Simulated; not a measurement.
# YCuO2: a listed cell, distorted in several ways

How do energy, forces, pressure and gap of YCuO2 change under further strains and shifts? Each case is one self-consistent run.

Method: DFT PBE, scalar-relativistic, plane waves, PAW.

### 1 The system as given

It takes space group R-3m (No. 166, trigonal). The conventional cell has a = 3.531 Å, b = 3.531 Å, c = 17.018 Å, α = 90.00°, β = 90.00°, γ = 120.00°. Y (site symmetry -3m) is surrounded by 6 O at 2.28 Å. Cu (site symmetry -3m) is surrounded by 2 O at 1.81 Å. O (site symmetry 3m) is surrounded by 1 Cu at 1.81 Å and 3 Y at 2.28 Å.

As a file:

```
CELL_PARAMETERS angstrom
1.76533 1.01921 5.67273
-1.76533 1.01921 5.67273
0.00000 -2.03843 5.67273
ATOMIC_POSITIONS crystal
Y 0.50000 0.50000 0.50000
Cu 0.00000 0.00000 0.00000
O 0.10644 0.10644 0.10644
O 0.89356 0.89356 0.89356
```

The structure comes from the Materials Project (structure only).

### 2 A change within the space group

The change: strain xx, yy, zz, yz, xz, xy = +1.4, +1.4, +4.4, +0.0, +0.0, +0.0 %; atoms moved by 0.03 Å root mean square, at most 0.04 Å.

Contents of input.yaml:

```yaml
crystal:
  lattice:
    - [1.7905204279, 1.0337574511, 5.9238653828]
    - [-1.7905204279, 1.0337574511, 5.9238653828]
    - [0.0, -2.0675149021, 5.9238653828]
  atoms:
    - { symbol: "Y", position: [0.5, 0.5, 0.5] }
    - { symbol: Cu, position: [0.0, 0.0, 0.0] }
    - { symbol: O, position: [0.103947228, 0.103947228, 0.103947228] }
    - { symbol: O, position: [0.896052772, 0.896052772, 0.896052772] }
basis:
  ecutwfc: 420
kpoints:
  mp_grid: { grid: [6, 6, 6] }
hamiltonian:
  xc: pbe
scf:
  occupations: { method: gaussian, width: 0.02 }
output:
  forces: true
  stress: true
  eigenvalues: true
```

The run is started by

```
dft run input.yaml --threads 1 --pin off --max-ram 2560MiB --backend cpu --events-out ev --progress --plain --runs-dir out
```

Log, shortened:

```text
Warning: RAYON_NUM_THREADS=1 ignored (pool sized by the plan → 1); use --threads N
[...]
Pseudopotentials: kind: paw
Pseudopotential: Y, paw, valence charge 11, recommended cutoff 420 eV (normal), Y.paw
Pseudopotential: Cu, paw, valence charge 19, recommended cutoff 420 eV (normal), Cu.paw
Pseudopotential: O, paw, valence charge 6, recommended cutoff 420 eV (normal), O.paw
Functional definition: PBE
[...]
Crystal: 4 atoms, lattice volume = 65.789 Å³
Basis set: ecut = 420 eV, 1267 PW (Γ), FFT grids on a1−a3, a2−a3, a3, exchange–correlation on 48×48×90 points (8 copies of the dense FFT grid, shifted against one another)
Bands: 26, of which v1, the nominal top of the filled ones, is band 21 counted from 1 (20 counted from 0)
Symmetry: 12 space group operations
Space group: R-3m (ITA 166), of the structure as read, at distance tolerance 4.0e-5 Å
k-points: 32 of 216
[...]
SCF iter   1: F=—  HF=-11613.205811 eV  |F-HF|=—  |Δ(HF+E_count)|=         —  Δρ=9.36e-4  dr2=2.79e-4  ethr=1.77e-3  ⟨swp⟩=6.0  Hψ=3319  notcnv=0
[...]
SCF iter   7: F=-11613.208828 eV  HF=-11613.208828 eV  |F-HF|=2.01e-8  |Δ(HF+E_count)|=   1.26e-7  Δρ=7.40e-6  dr2=2.64e-8  ethr=2.38e-10  ⟨swp⟩=3.0  Hψ=2991  notcnv=0
[...]
SCF converged after 7 iterations
Free energy (F): -11613.208828 eV
[...]
E sigma→0 (E₀):  -11613.208828 eV
Fermi energy:    8.914439 eV
[...]
--- Forces (eV/Å), atoms counted from 1 ---
  atom   1  Y     -0.00000000     0.00000000     0.00000000
  atom   2  Cu     0.00000000    -0.00000000     0.00000000
  atom   3  O     -0.00000000     0.00000000     0.64535851
  atom   4  O      0.00000000    -0.00000000    -0.64535851
[...]
--- Stress (GPa, compression-positive) ---
       -4.949550       0.000000       0.000000
        0.000000      -4.949550      -0.000000
        0.000000      -0.000000      -8.344986
  P = ⅓ Tr σ = -6.0814 GPa (-60.814 kbar)
--- Band table (eV; the first three rows and the last of 32) ---
  k-point 0: bands = ["-103.1282", "-60.7157", "-60.4246", "-60.4246", "-33.8079", "-14.1630", "-13.5718", "-13.5718", "-10.0091", "-8.9348", "2.0865", "3.8298", "3.8298", "4.8873", "5.6652", "5.7213", "5.7213", "6.8181", "6.8181", "7.1691", "7.1691", "10.1060", "12.2259", "12.2259", "12.8843"]
[...]
```

Run time: 1.6 s. Hardware: 1 thread of Intel Xeon 6975P-C (Granite Rapids), shared host; peak memory 0.41 GiB.

### 3 Variant: ecutwfc 33.1 Ry, basis.precision f64, pseudopotentials.kind nc, eigensolver.kind davidson

Edit input.yaml of step 2 so:

```diff
@@ -11,3 +11,4 @@
 basis:
-  ecutwfc: 420
+  ecutwfc: "33.1 Ry"
+  precision: f64
 kpoints:
@@ -16,7 +17,9 @@
   xc: pbe
+  pseudopotentials: { kind: nc }
 scf:
   occupations: { method: gaussian, width: 0.02 }
+  eigensolver: { kind: davidson }
 output:
   forces: true
+  eigenvalues: true
   stress: true
-  eigenvalues: true
```

The run is started by

```
dft run input.yaml --threads 1 --pin off --max-ram 2560MiB --backend cpu --events-out ev --progress --plain --runs-dir out
```

Log:

```text
Warning: basis.ecutwfc = 450.3484423711014 eV is below the records' recommended 1251.723767 eV, and the density's cutoff is lower with it unless basis.ecutrho_ratio is high enough to keep the records' density cutoff: compare with a run at a higher cutoff
Warning: RAYON_NUM_THREADS=1 ignored (pool sized by the plan → 1); use --threads N
basis.fft_grid_basis auto: the FFT boxes are laid along the combinations [[1, 0, -1], [0, 1, -1], [0, 0, 1]] of the cell's own vectors, 3.581, 3.581 and 6.274 Å long. The dense box has 25×25×45 points. Along the cell's own vectors, as sized, it would have 45×45×45, 3.24 times as many. Of the 12 symmetry operations that the crystal satisfies within crystal.symmetry.tolerance (time reversal apart; of a slab, those that keep its plane) the dense box along the cell's own vectors carries 12, and the one as laid loses 8 of those. basis.fft_grid_basis: typed keeps the cell's own vectors: state it where this run's energies or levels are differenced outside the engine with another run's, or held beside a run that keeps those vectors.
Engine: dft, x86_64-unknown-linux-gnu
Pseudopotentials: kind: nc
Pseudopotential: Y, nc, valence charge 11, recommended cutoff 979.609905 eV (normal), Y.nc.paw
Pseudopotential: Cu, nc, valence charge 19, recommended cutoff 1251.723767 eV (normal), Cu.nc.paw
Pseudopotential: O, nc, valence charge 6, recommended cutoff 1240 eV (normal), O.nc.paw
[... 1 set-up line as earlier in the session ...]
  parameter kappa = 0.804
  parameter beta = 0.06672455060314922
  exchange = pbe_x(kappa = kappa, mu = beta*pi^2/3)
  correlation = pbe_c(beta = beta)
Crystal: 4 atoms, lattice volume = 65.789 Å³
Basis set: ecut = 450.3484423711014 eV, 1443 PW (Γ), FFT grids on a1−a3, a2−a3, a3, exchange–correlation on 50×50×90 points (8 copies of the dense FFT grid, shifted against one another)
Bands: 26, of which v1, the nominal top of the filled ones, is band 21 counted from 1 (20 counted from 0)
[... 2 set-up lines as earlier in the session ...]
k-points: 32 of 216
Non-local potential: Y, projectors of the file, l = 0: 2, l = 1: 2, l = 2: 2
Non-local potential: Cu, projectors of the file, l = 0: 2, l = 1: 2, l = 2: 2, l = 3: 1
Non-local potential: O, projectors of the file, l = 0: 2, l = 1: 2, l = 2: 1
Initial density: superposition of atomic densities (chi_scale 0.1, normalization cell, long waves kept (reshape's long-wave potential 0.06 eV rms))
Initial wavefunctions: pseudopotential atomic-orbital guess
Functional: x = pbe(κ = 0.804, μ = 0.2195149727645171), c = pbe(β = 0.06672455060314922)
SCF iter   1: F=—  HF=-7095.540811 eV  |F-HF|=—  |Δ(HF+E_count)|=         —  Δρ=8.72e-1  dr2=6.53e2  ethr=1.00e-1  ⟨swp⟩=4.7  Hψ=2622  notcnv=0
preconditioner: auto → Kerker (q_TF=auto, 2.532 Å⁻¹)  [metal: Δε(μ)=0.015 eV  Ē_g=8.523 eV  σ=0.020 eV  W_gap=0.38  n_scr=22 (ndim 8)  ℏωp=23.3 eV  f_vac=0.004  D(μ)=5.18/eV (n_scr^D=60)]
SCF iter   2: F=—  HF=-7067.969682 eV  |F-HF|=—  |Δ(HF+E_count)|=    2.76e1  Δρ=3.74e-1  dr2=6.32e1  ethr=1.00e-1  ⟨swp⟩=5.0  Hψ=2872  notcnv=0
preconditioner: auto → Resta (q_TF=auto, 2.532 Å⁻¹)  ε∞=3.4  [insulator: Δε(μ)=0.815 eV  Ē_g=16.616 eV  σ=0.020 eV  W_gap=1.00  n_scr=22 (ndim 8)  ℏωp=25.9 eV  f_vac=0.000  D(μ)=0.00/eV (n_scr^D=0)  ε∞_Penn≈3.4]
SCF iter   3: F=—  HF=-7053.839269 eV  |F-HF|=—  |Δ(HF+E_count)|=    1.41e1  Δρ=2.31e-1  dr2=2.38e1  ethr=1.00e-1  ⟨swp⟩=2.6  Hψ=1624  notcnv=0
automatic band count: iteration 3 solves 25 bands in place of 26: the levels show a gap, and the empty bands left out lie too high to hold charge; the band table lists the bands solved (type scf.n_extra_bands for more)
SCF iter   4: F=—  HF=-7046.078401 eV  |F-HF|=—  |Δ(HF+E_count)|=    7.76e0  Δρ=5.95e-2  dr2=3.84e0  ethr=5.68e-2  ⟨swp⟩=4.3  Hψ=1882  notcnv=0  defer=21
iter 5 solved again at ethr=6.59e-4 eV; its pass at ethr=9.13e-3 eV (dr2=2.77e-1 eV) is discarded
SCF iter   5: F=—  HF=-7045.073701 eV  |F-HF|=—  |Δ(HF+E_count)|=    1.00e0  Δρ=1.64e-2  dr2=2.72e-1  ethr=6.59e-4  ⟨swp⟩=3.7  Hψ=3794  notcnv=0  defer=18
SCF iter   6: F=—  HF=-7045.043725 eV  |F-HF|=—  |Δ(HF+E_count)|=   3.00e-2  Δρ=1.83e-2  dr2=1.86e-1  ethr=6.48e-4  ⟨swp⟩=5.1  Hψ=2119  notcnv=0  defer=22
SCF iter   7: F=—  HF=-7044.999923 eV  |F-HF|=—  |Δ(HF+E_count)|=   4.38e-2  Δρ=4.74e-3  dr2=1.85e-2  ethr=4.42e-4  ⟨swp⟩=3.8  Hψ=1924  notcnv=0  defer=7
SCF iter   8: F=—  HF=-7044.995312 eV  |F-HF|=—  |Δ(HF+E_count)|=   4.61e-3  Δρ=1.16e-3  dr2=2.18e-3  ethr=4.41e-5  ⟨swp⟩=5.3  Hψ=2105  notcnv=0  defer=25
SCF iter   9: F=—  HF=-7044.994780 eV  |F-HF|=—  |Δ(HF+E_count)|=   5.32e-4  Δρ=4.14e-4  dr2=1.13e-4  ethr=5.19e-6  ⟨swp⟩=5.3  Hψ=2186  notcnv=0  defer=11
SCF iter  10: F=—  HF=-7044.994761 eV  |F-HF|=—  |Δ(HF+E_count)|=   1.88e-5  Δρ=7.16e-5  dr2=2.03e-6  ethr=2.69e-7  ⟨swp⟩=3.3  Hψ=1793  notcnv=0  defer=4
SCF iter  11: F=—  HF=-7044.999493 eV  |F-HF|=—  |Δ(HF+E_count)|=   4.73e-3  Δρ=4.78e-5  dr2=3.60e-7  ethr=4.83e-9  ⟨swp⟩=4.9  Hψ=2382  notcnv=0
SCF iter  12: F=-7044.999493 eV  HF=-7044.999493 eV  |F-HF|=4.42e-10  |Δ(HF+E_count)|=   5.51e-8  Δρ=3.80e-6  dr2=6.07e-9  ethr=8.57e-10  ⟨swp⟩=3.0  Hψ=1751  notcnv=0
SCF 1 converged in 12 iterations: F = -7044.999493 eV  dr2 = 6.07e-9
  Residual-converged pass: ⟨swp⟩=4.1  Hψ=2252  notcnv=0  max |occ|·‖R‖ = 6.4e-6 eV (tolerance 6.7e-6 eV)  dr2=5.10e-9  max |Δocc| = 0.0e0
SCF converged after 12 iterations
Free energy (F): -7044.999493 eV
Harris-Foulkes:  -7044.999493 eV  (|F-HF|=4.42e-10)
Internal energy: -7044.999493 eV  (E = F + TS)
E sigma→0 (E₀):  -7044.999493 eV
Fermi energy:    9.118072 eV
--- Per-component energies (eV) ---
  E_band       = -755.719508
  E_kinetic    = 2933.185534
  E_local      = -6833.596722  (includes V_loc(G=0)·N_el)
  E_nonlocal   = -598.611993
  E_hartree    = 2400.417732
  E_xc         = -1063.405196
  E_vxc        = -1057.529396  (∫ρ·V_xc dr)
  E_ewald      = -3882.988849
  E_smearing   = -0.000000  (= −TS)
  E_closure    = -0.000000  (closes the sum)
  Σ components = -7044.999493   (vs F -7044.999493, Δ=0.00e0)
--- Forces (eV/Å), atoms counted from 1 ---
  atom   1  Y      0.00000000     0.00000000     0.00000000
  atom   2  Cu     0.00000000     0.00000000    -0.00000000
  atom   3  O     -0.00000000     0.00000000     1.60093443
  atom   4  O      0.00000000    -0.00000000    -1.60093443
  max |Σ_I F_I| component: 2.22e-16 eV/Å
--- Stress (GPa, compression-positive) ---
       -7.720955       0.000000       0.000000
        0.000000      -7.720955       0.000000
        0.000000       0.000000       4.446512
  P = ⅓ Tr σ = -3.6651 GPa (-36.651 kbar)
--- Band table (eV; the first three rows and the last of 32) ---
  k-point 0: bands = ["-126.9876", "-71.8076", "-71.5338", "-71.5338", "-33.5129", "-14.0046", "-13.1079", "-13.1079", "-12.0363", "-10.6986", "1.5237", "3.9008", "3.9008", "5.2862", "5.3839", "6.1253", "6.1253", "6.1478", "6.1478", "6.7633", "6.7633", "10.0900", "12.5554", "12.5554", "13.2743"]
  k-point 1: bands = ["-126.9832", "-71.7794", "-71.0407", "-70.9189", "-33.4889", "-13.9019", "-13.6020", "-13.1243", "-11.5190", "-10.8692", "1.8198", "3.9279", "4.1552", "5.1524", "5.4638", "5.9622", "6.0766", "6.6944", "6.7968", "7.0664", "7.0808", "10.7675", "12.2492", "12.9518", "13.2367"]
  k-point 2: bands = ["-126.9847", "-71.7885", "-71.3366", "-70.9136", "-33.4621", "-14.2867", "-13.5294", "-13.1894", "-11.4487", "-10.8132", "2.3198", "3.7571", "4.3584", "4.4851", "5.1523", "5.4286", "6.3973", "6.7236", "6.8566", "7.3898", "7.4885", "11.6122", "12.1580", "12.7532", "13.7317"]
  k-point 31: bands = ["-126.9820", "-71.6073", "-70.9950", "-70.9950", "-33.5015", "-14.0452", "-13.0876", "-13.0876", "-11.8438", "-10.8720", "2.7139", "3.5693", "4.4899", "4.4899", "4.9861", "4.9861", "5.4196", "6.6247", "6.6247", "8.1460", "8.1460", "11.8853", "12.5000", "12.5000", "12.6108"]
```

Wall time 2.9 s (1 thread of Intel Xeon 6975P-C (Granite Rapids), shared host); peak memory 0.32 GiB.

| run | ending | energy change | pressure (GPa) | gap (eV) | force (eV/Å) | cycles | time |
| --- | --- | --- | --- | --- | --- | --- | --- |
| step 2 | converged | - | -6.1 | 2.38 | 0.65 | 7 | 1.6 s |
| variant | converged | not comparable | -3.7 | 1.94 | 1.60 | 12 | 2.9 s |

After a change of potentials the difference of the totals has no physical meaning; the pressure goes from -6.1 to -3.7 GPa, the gap on the mesh goes from 2.38 to 1.94 eV and the largest force goes from 0.65 to 1.60 eV/Å. The cutoff changed too. The cutoff is under what these potentials recommend, as the log warns, so basis error is mixed in. Cost: 12 SCF cycles against 7, 2.9 s against 1.6 s.

### 4 A change within a subgroup

The change: strain xx, yy, zz, yz, xz, xy = -4.1, -3.4, -0.7, +0.8, -1.3, +0.7 %; atoms moved by 0.03 Å root mean square, at most 0.04 Å.

Contents of input.yaml:

```yaml
crystal:
  lattice:
    - [1.6256050417, 1.0391012331, 5.6154109905]
    - [-1.7595901949, 1.0159048076, 5.6612742426]
    - [-0.0870812703, -1.9273695376, 5.6154103178]
  atoms:
    - { symbol: "Y", position: [0.5072568523, 0.5, 0.4927431477] }
    - { symbol: Cu, position: [-0.0061851218, 0.0, 0.0061851218] }
    - { symbol: O, position: [0.1118983594, 0.0954618255, 0.1129700899] }
    - { symbol: O, position: [0.8870299101, 0.9045381745, 0.8881016406] }
basis:
  ecutwfc: 420
kpoints:
  mp_grid: { grid: [6, 6, 6] }
hamiltonian:
  xc: pbe
scf:
  occupations: { method: gaussian, width: 0.02 }
output:
  forces: true
  stress: true
  eigenvalues: true
```

The run is started by

```
dft run input.yaml --threads 1 --pin off --max-ram 2560MiB --backend cpu --events-out ev --progress --plain --runs-dir out
```

Log, shortened:

```text
Warning: crystal.lattice misses the space group found at crystal.symmetry.tolerance 1.0e-5 in a digit that the deck types, which is why this is a warning: making the lattice exact moves one of its numbers by a whole unit of that number's last typed decimal, or more. The operation that it [...]
Warning: RAYON_NUM_THREADS=1 ignored (pool sized by the plan → 1); use --threads N
[...]
[... 5 set-up lines as earlier in the session ...]
[...]
Crystal: 4 atoms, lattice volume = 56.307 Å³
Basis set: ecut = 420 eV, 1095 PW (Γ), FFT grids on a1−a2, a2−a3, a3, exchange–correlation on 48×48×80 points (8 copies of the dense FFT grid, shifted against one another)
Bands: 26, of which v1, the nominal top of the filled ones, is band 21 counted from 1 (20 counted from 0)
Symmetry: 2 space group operations
Space group: C2 (ITA 5), of the structure as read, at distance tolerance 3.8e-5 Å
k-points: 68 of 216 (time reversal used)
[...]
SCF iter   1: F=—  HF=-11612.974029 eV  |F-HF|=—  |Δ(HF+E_count)|=         —  Δρ=1.71e-3  dr2=2.21e-3  ethr=1.77e-3  ⟨swp⟩=6.0  Hψ=7110  notcnv=0
[...]
SCF iter   7: F=-11612.975476 eV  HF=-11612.975476 eV  |F-HF|=1.47e-8  |Δ(HF+E_count)|=   2.18e-7  Δρ=9.42e-6  dr2=4.19e-8  ethr=2.38e-10  ⟨swp⟩=4.6  Hψ=6534  notcnv=0
[...]
SCF converged after 7 iterations
Free energy (F): -11612.975476 eV
[...]
E sigma→0 (E₀):  -11612.975476 eV
Fermi energy:    10.896327 eV
[...]
--- Forces (eV/Å), atoms counted from 1 ---
  atom   1  Y     -0.11958003    -0.20711868    -0.00000000
  atom   2  Cu     0.02604413     0.04510976     0.00000000
  atom   3  O     -0.72162885     0.52464030    -0.69841470
  atom   4  O      0.81516623    -0.36262881     0.69841470
[...]
--- Stress (GPa, compression-positive) ---
       18.776100      -3.748856       4.690351
       -3.748856      14.447294      -2.707975
        4.690355      -2.707978      12.567870
  P = ⅓ Tr σ = 15.2638 GPa (152.638 kbar)
--- Band table (eV; the first three rows and the last of 68) ---
[... band rows left out ...]
[...]
```

Run time: 3.7 s. Hardware: 1 thread of Intel Xeon 6975P-C (Granite Rapids), shared host; peak memory 0.45 GiB.

### 5 All points side by side

| step | case | energy (meV/atom) | pressure (GPa) | largest force (eV/Å) | gap on the mesh (eV) |
| --- | --- | --- | --- | --- | --- |
|  | listed cell, run earlier | 0 | 2.5 | 0.12 | 2.68 |
| 2 | a change within the space group | +25.1 | -6.1 | 0.65 | 2.38 |
| 4 | a change within a subgroup | +83.4 | 15.3 | 1.13 | 2.59 |

Energies are counted from the listed cell, with the smearing taken to zero. 

What this shows: The listed cell carries 2.5 GPa and forces up to 0.12 eV/Å at this level, so it is not this functional's equilibrium. The comparable points lie above the listed cell. The costliest is step 4, at 83 meV/atom. Among the distorted cells of the listed formula and level the largest force, 1.13 eV/Å, comes in step 4, shared by 2 atoms. Among the distorted cells of the listed formula and level the gap runs from 2.38 eV to 2.59 eV.

The gaps are Kohn-Sham values of a semilocal functional, not quasiparticle or optical gaps. Such gaps usually fall short of the measured ones.
